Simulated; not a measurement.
**GaIr: levels with and without spin–orbit coupling**

```xyz
2
Lattice="3.0040 0.0000 0.0000 0.0000 3.0040 0.0000 0.0000 0.0000 3.0040" Properties=species:S:1:pos:R:3 pbc="T T T"
Ga    0.0000    0.0000    0.0000
Ir    1.5020    1.5020    1.5020
```

Atom numbers follow the list: Ga1, Ir2.

The cell comes from COD entry 1523837, which wasn't checked; take it as a given geometry.

All numbers are computed: DFT, PBE, all-electron LAPW, scalar-relativistic; DFT, PBE, all-electron LAPW, Dirac equation with spin-orbit coupling.

Numerical set-up: a Γ-centred 12×12×12 k mesh, Fermi–Dirac smearing of 0.05 eV, basis error target 0.25 meV/atom, no spin polarisation.

Levels between -8 and 5 eV, each run counted from its own valence-band top where it has a gap, else its Fermi level. Scalar levels are listed once for both spins; with the coupling every spinor state is counted. Levels near the edges of the range can cross them.

Problem. At Γ (0.000, 0.000, 0.000) the scalar-relativistic levels are -5.31 (×2), -1.53 (×3), 3.77 (×3). What are they with spin–orbit coupling?

Solution. -5.43 (×4), -1.78 (×4), -1.03 (×2), 2.94 (×2), 4.07 (×4).

Problem. At M (0.500, 0.500, 0.000) the scalar-relativistic levels are -5.03, -3.55 (×2), -2.73 (×2), -0.22, 2.89, 3.56. What are they with spin–orbit coupling?

Solution. -5.15 (×2), -3.96 (×2), -3.30 (×2), -2.94 (×2), -2.62 (×2), -0.24 (×2), 2.89 (×2), 3.61 (×2).

Problem. At R (0.500, 0.500, 0.500) the scalar-relativistic levels are -6.86 (×3), -1.71, -0.11 (×2), 3.43 (×3). What are they with spin–orbit coupling?

Solution. -7.02 (×4), -6.72 (×2), -1.74 (×2), -0.16 (×4), 2.03 (×2), 3.97 (×4).

Run times: of two timed runs behind this (inputs of 2 atoms), the shorter needed 37 s of wall time and the longer 2.8 min, on one thread of AMD EPYC 9R45 (Zen 5), where recorded. Launch command: `dft run input.yaml --threads 1 --pin off --max-ram 2048MiB --backend cpu --events-out ev --progress --plain --runs-dir out`. Some hosts were shared with other jobs. The program was a development build.
